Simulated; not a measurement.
## Settings compared: YbZnSn

Input:

```yaml
crystal:
  lattice:
    - [2.320444, 4.019126, 0.0]
    - [-2.320444, 4.019126, 0.0]
    - [0.0, 0.0, 7.462957]
  atoms:
    - { symbol: Yb, position: [0.0, 0.0, 0.25] }
    - { symbol: Yb, position: [0.0, 0.0, 0.75] }
    - { symbol: Zn, position: [0.3333, 0.3334, 0.0619] }
    - { symbol: Zn, position: [0.6666, 0.6667, 0.5619] }
    - { symbol: Sn, position: [0.3333, 0.3334, 0.4778] }
    - { symbol: Sn, position: [0.6666, 0.6667, 0.9778] }
  symmetry: { tolerance: 0.0003 }
kpoints:
  mp_grid: { grid: [5, 5, 3], shift: [0, 0, 0] }
magnetization:
  spin_polarized: false
scf:
  occupations: { method: fermi_dirac }
hamiltonian:
  pseudopotentials: { kind: paw }
  xc: r2scan
basis:
  ecutwfc: 500
output:
  forces: true
  stress: true
  eigenvalues: true
```

The command:

```bash
dft run input.yaml --threads 1 --pin off --max-ram 2560MiB --backend cpu --events-out ev --progress --plain --runs-dir out
```

Origin of the cell: a database entry, scaled a little.

The smearing width isn't typed, so it takes its default of 0.1 eV.

Output of this run (shortened):

```
Warning: the atoms were moved onto the symmetric positions of the space group found under crystal.symmetry.tolerance 3.0e-4 (fractional; no operation is sought that the atoms, as they stand i […]
Pseudopotentials: kind: paw
Pseudopotential: Yb, paw, valence charge 24, recommended cutoff 500 eV (meta_gga), Yb.paw
Pseudopotential: Zn, paw, valence charge 12, recommended cutoff 500 eV (meta_gga), Zn.paw
Pseudopotential: Sn, paw, valence charge 14, recommended cutoff 500 eV (meta_gga), Sn.paw
Functional definition: r2SCAN
  exchange = r2scan_x(k0 = k0, k1 = k1, a1 = a1)
  correlation = r2scan_c
Crystal: 6 atoms, lattice volume = 139.201 Å³
Basis set: ecut = 500 eV, 3561 PW (Γ), exchange–correlation on 144×144×240 points (64 copies of the dense FFT grid, shifted against one another)
Bands: 60, of which v1, the nominal top of the filled ones, is band 50 counted from 1 (49 counted from 0)
[… 12 lines left out …]
Initial density: superposition of atomic densities (neutral atoms: chi_scale 0, normalization atom), corrected by the library's trained network
Functional: x = r2scan, c = r2scan; τ floored in thin density (d = 2e-4 eV/Å³)
SCF iter   1: F=—  HF=-46344.127910 eV  Δρ=3.00e-2  dr2=1.03e0  dr2_τ=1.57e-2  defer=1
SCF iter   2: F=—  HF=-46346.530947 eV  Δρ=2.05e-1  dr2=5.33e1  dr2_τ=3.03e-2  defer=16  recentre
SCF iter   3: F=—  HF=-46344.120663 eV  Δρ=2.18e-2  dr2=5.47e-1  dr2_τ=4.23e-3
SCF iter   4: F=—  HF=-46344.025346 eV  Δρ=5.22e-3  dr2=3.14e-2  dr2_τ=4.79e-4  defer=13
SCF iter   5: F=—  HF=-46344.023918 eV  Δρ=1.87e-3  dr2=4.08e-3  dr2_τ=7.00e-5  defer=13
[… 3 lines left out …]
SCF iter   9: F=—  HF=-46344.023511 eV  Δρ=7.11e-4  dr2=6.97e-4  dr2_τ=2.58e-7  defer=13
SCF iter  10: F=—  HF=-46344.023453 eV  Δρ=1.03e-4  dr2=1.17e-5  dr2_τ=5.82e-8  defer=13
SCF iter  11: F=—  HF=-46344.023394 eV  Δρ=5.24e-5  dr2=3.40e-6  dr2_τ=3.10e-8  defer=13
SCF iter  12: F=—  HF=-46344.023393 eV  Δρ=1.32e-5  dr2=2.39e-7  dr2_τ=4.23e-9  defer=13
SCF iter  13: F=-46344.023393 eV  HF=-46344.023393 eV  Δρ=3.67e-6  dr2=1.96e-8  dr2_τ=2.14e-10
SCF 1 converged in 13 iterations: F = -46344.023393 eV  dr2 = 1.96e-8
SCF converged after 13 iterations
Free energy (F): -46344.023393 eV
Harris-Foulkes:  -46344.023393 eV  (|F-HF|=5.46e-8)
Internal energy: -46343.857091 eV  (E = F + TS)
E sigma→0 (E₀):  -46343.940242 eV
Entropy (-TS):   -0.166303 eV (-27.717 meV/atom)
Fermi energy:    12.267083 eV
--- Per-component energies (eV) ---
  E_band       = 35.259974
  E_kinetic    = 1352.278817
  E_local      = -16828.829299  (includes V_loc(G=0)·N_el)
  E_nonlocal   = 2244.987650
  E_hartree    = 7647.320807
  E_xc         = -1322.162477
  E_vxc        = -780.396679  (∫ρ·V_xc dr)
  E_paw        = -26737.959532  (= ΣΔE_a)
  E_vpaw       = -1295.582708  (= ΣTr[D̂ρ^β])
  E_aug_tail   = -0.000099  (compensation charges beyond the density's cutoff)
  E_vtau       = 48.146848  (kinetic-family band-sum trace: ∫τ·v_τ [+ j·A + Jᵃ·Aᵃ] dr)
  E_ewald      = -12702.296773
  E_core_change = 2.803815  (= ΣΔE_core)
  E_smearing   = -0.166303  (= −TS)
  Σ components = -46344.023393   (vs F -46344.023393, Δ=0.00e0)
--- Forces (eV/Å), atoms counted from 1 ---
  atom   1  Yb     0.000000     0.000000     0.032406
  atom   2  Yb    -0.000000    -0.000000     0.032406
  atom   3  Zn     0.000000     0.000000    -0.002280
  atom   4  Zn    -0.000000     0.000000    -0.002280
  atom   5  Sn     0.000000     0.000000    -0.030136
  atom   6  Sn     0.000000    -0.000000    -0.030136
  max |Σ_I F_I| component: 1.78e-5 eV/Å
--- Stress (GPa, compression-positive) ---
       -0.805482      -0.000000      -0.000000
       -0.000000      -0.805482      -0.000000
       -0.000000      -0.000000      -1.592846
  P = ⅓ Tr σ = -1.0679 GPa (-10.679 kbar)
```

The same input was run again with these changes:

1. `hamiltonian.hubbard` default → { sites: [{ species: Yb, l: f, u_eff: 6.0 }], double_counting: fll }
2. `scf.occupations.method` fermi_dirac → methfessel_paxton; `scf.occupations.width` default → 0.2; `scf.mixing.preconditioner` default → local_kerker; `hamiltonian.xc` r2scan → lda
3. `magnetization` { spin_polarized: false } → { spin_polarized: true } (starts: small); `kpoints.mp_grid.grid` [5, 5, 3] → [8, 8, 4]; typed moments: Yb1 0.2, Yb2 0.2, Zn3 0.2, Zn4 0.2, Sn5 0.2, Sn6 0.2
4. `scf.convergence.dr2_threshold` default → 1.0e-16; `scf.max_iter` default → 60

| run | end | SCF iterations | P (GPa) | max force component (eV/Å) | moment (μB) | ΔE(σ→0) (meV/atom) |
| --- | --- | --- | --- | --- | --- | --- |
| base | converged | 13 | -1.07 | 0.032 | – | 0 |
| 1 | converged | 11 | 0.00 | 0.188 | – | – |
| 2 | converged | 16 | -5.38 | 0.049 | – | – |
| 3 | converged | 23 | -1.02 | 0.058 | 0.00 | -0.88 |
| 4 | converged | 28 | -1.07 | 0.032 | – | 0.00 |

Energies are compared only where functional, datasets, charge and starting cell are the same.

Not properties of the system: run 2 (too coarse or loose: `scf.occupations.width` = 0.2).

Caveats of the base run: f shells without a U or exact exchange are poorly placed; no spin polarisation, so a magnetic state may lie lower; no spin-orbit coupling, though heavy elements are present; the k mesh is coarse if the cell is a metal.

Run 2: wide smearing.
Run 3: a starting moment was lost; typed moments were cut to what the open shells hold.

The base run ran for 14 s of wall time on 1 CPU thread(s) of a shared host, from the program's own first density.
